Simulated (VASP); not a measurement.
Input of a VASP 6.6.1 run:

File run.py:

```python
from ase.calculators.vasp import Vasp
from ase.dft.bandgap import bandgap
from ase.io import read

atoms = read('NbC.cif', primitive_cell=True, subtrans_included=False)
calc = Vasp(
    directory='calc',
    xc='lda',
    pp='LDA',
    setups='minimal',
    prec='Accurate',
    encut=500,
    ediff=1e-06,
    ismear=0,
    sigma=0.02,
    lreal=False,
    lasph=True,
    nelm=100,
    algo='Normal',
    isif=2,
    lwave=False,
    lcharg=False,
    kpts=[10, 10, 10],
    gamma=True,
    nbands=14,
)
atoms.calc = calc

print('energy (eV):', atoms.get_potential_energy())
print('free energy (eV):', atoms.get_potential_energy(force_consistent=True))
print('forces (eV/A):')
print(atoms.get_forces())
print('stress (eV/A^3, Voigt):', atoms.get_stress())
print('Fermi level (eV):', calc.get_fermi_level())
gap, top, bottom = bandgap(calc)
print('band gap (eV):', gap, 'from (spin, k, band)', top, 'to', bottom)
```

File NbC.cif:

```cif
data_NbC
_cell_length_a 4.46910000
_cell_length_b 4.46910000
_cell_length_c 4.46910000
_cell_angle_alpha 90.00000000
_cell_angle_beta 90.00000000
_cell_angle_gamma 90.00000000
_space_group_name_H-M_alt 'Fm-3m'
_space_group_name_Hall '-F 4 2 3'
_space_group_IT_number 225
loop_
_space_group_symop_operation_xyz
'x,y,z'
'-x,-y,-z'
'-y,x,z'
'y,-x,-z'
'-x,-y,z'
'x,y,-z'
'y,-x,z'
'-y,x,-z'
'x,-y,-z'
'-x,y,z'
'-y,-x,-z'
'y,x,z'
'-x,y,-z'
'x,-y,z'
'y,x,-z'
'-y,-x,z'
'z,x,y'
'-z,-x,-y'
'z,-y,x'
'-z,y,-x'
'z,-x,-y'
'-z,x,y'
'z,y,-x'
'-z,-y,x'
'-z,x,-y'
'z,-x,y'
'-z,-y,-x'
'z,y,x'
'-z,-x,y'
'z,x,-y'
'-z,y,x'
'z,-y,-x'
'y,z,x'
'-y,-z,-x'
'x,z,-y'
'-x,-z,y'
'-y,z,-x'
'y,-z,x'
'-x,z,y'
'x,-z,-y'
'-y,-z,x'
'y,z,-x'
'-x,-z,-y'
'x,z,y'
'y,-z,-x'
'-y,z,x'
'x,-z,y'
'-x,z,-y'
'x,y+1/2,z+1/2'
'-x,-y+1/2,-z+1/2'
'-y,x+1/2,z+1/2'
'y,-x+1/2,-z+1/2'
'-x,-y+1/2,z+1/2'
'x,y+1/2,-z+1/2'
'y,-x+1/2,z+1/2'
'-y,x+1/2,-z+1/2'
'x,-y+1/2,-z+1/2'
'-x,y+1/2,z+1/2'
'-y,-x+1/2,-z+1/2'
'y,x+1/2,z+1/2'
'-x,y+1/2,-z+1/2'
[... 41 lines left out ...]
'y+1/2,-x,z+1/2'
'-y+1/2,x,-z+1/2'
'x+1/2,-y,-z+1/2'
'-x+1/2,y,z+1/2'
'-y+1/2,-x,-z+1/2'
'y+1/2,x,z+1/2'
'-x+1/2,y,-z+1/2'
'x+1/2,-y,z+1/2'
'y+1/2,x,-z+1/2'
'-y+1/2,-x,z+1/2'
'z+1/2,x,y+1/2'
'-z+1/2,-x,-y+1/2'
'z+1/2,-y,x+1/2'
'-z+1/2,y,-x+1/2'
'z+1/2,-x,-y+1/2'
'-z+1/2,x,y+1/2'
'z+1/2,y,-x+1/2'
'-z+1/2,-y,x+1/2'
'-z+1/2,x,-y+1/2'
'z+1/2,-x,y+1/2'
'-z+1/2,-y,-x+1/2'
'z+1/2,y,x+1/2'
'-z+1/2,-x,y+1/2'
'z+1/2,x,-y+1/2'
'-z+1/2,y,x+1/2'
'z+1/2,-y,-x+1/2'
'y+1/2,z,x+1/2'
'-y+1/2,-z,-x+1/2'
'x+1/2,z,-y+1/2'
'-x+1/2,-z,y+1/2'
'-y+1/2,z,-x+1/2'
'y+1/2,-z,x+1/2'
'-x+1/2,z,y+1/2'
'x+1/2,-z,-y+1/2'
'-y+1/2,-z,x+1/2'
'y+1/2,z,-x+1/2'
'-x+1/2,-z,-y+1/2'
'x+1/2,z,y+1/2'
'y+1/2,-z,-x+1/2'
'-y+1/2,z,x+1/2'
'x+1/2,-z,y+1/2'
'-x+1/2,z,-y+1/2'
'x+1/2,y+1/2,z'
'-x+1/2,-y+1/2,-z'
'-y+1/2,x+1/2,z'
'y+1/2,-x+1/2,-z'
'-x+1/2,-y+1/2,z'
'x+1/2,y+1/2,-z'
'y+1/2,-x+1/2,z'
'-y+1/2,x+1/2,-z'
'x+1/2,-y+1/2,-z'
'-x+1/2,y+1/2,z'
'-y+1/2,-x+1/2,-z'
'y+1/2,x+1/2,z'
'-x+1/2,y+1/2,-z'
'x+1/2,-y+1/2,z'
'y+1/2,x+1/2,-z'
'-y+1/2,-x+1/2,z'
'z+1/2,x+1/2,y'
'-z+1/2,-x+1/2,-y'
'z+1/2,-y+1/2,x'
'-z+1/2,y+1/2,-x'
'z+1/2,-x+1/2,-y'
'-z+1/2,x+1/2,y'
'z+1/2,y+1/2,-x'
'-z+1/2,-y+1/2,x'
'-z+1/2,x+1/2,-y'
'z+1/2,-x+1/2,y'
'-z+1/2,-y+1/2,-x'
'z+1/2,y+1/2,x'
'-z+1/2,-x+1/2,y'
'z+1/2,x+1/2,-y'
'-z+1/2,y+1/2,x'
'z+1/2,-y+1/2,-x'
'y+1/2,z+1/2,x'
'-y+1/2,-z+1/2,-x'
'x+1/2,z+1/2,-y'
'-x+1/2,-z+1/2,y'
'-y+1/2,z+1/2,-x'
'y+1/2,-z+1/2,x'
'-x+1/2,z+1/2,y'
'x+1/2,-z+1/2,-y'
'-y+1/2,-z+1/2,x'
'y+1/2,z+1/2,-x'
'-x+1/2,-z+1/2,-y'
'x+1/2,z+1/2,y'
'y+1/2,-z+1/2,-x'
'-y+1/2,z+1/2,x'
'x+1/2,-z+1/2,y'
'-x+1/2,z+1/2,-y'
loop_
_atom_site_label
_atom_site_type_symbol
_atom_site_symmetry_multiplicity
_atom_site_Wyckoff_symbol
_atom_site_fract_x
_atom_site_fract_y
_atom_site_fract_z
_atom_site_occupancy
Nb1 Nb 4 a 0.0000000000 0.0000000000 0.0000000000 1
C1 C 4 b 0.5000000000 0.0000000000 0.0000000000 1
```

Potentials or basis: VASP PAW LDA potentials, release 64 (Nb_pv, C).

Run with:

```bash
$ python run.py
```

Q: Predict the pressure.

A: -3.7 GPa.

Q: Estimate the band gap on the k mesh.

A: None (metal or under the smearing width).

The LDA single point behind this (2 atoms in its input) needed 12 s of wall time on one MPI rank of Intel Xeon Platinum 8488C (Sapphire Rapids). The host was shared with other jobs.
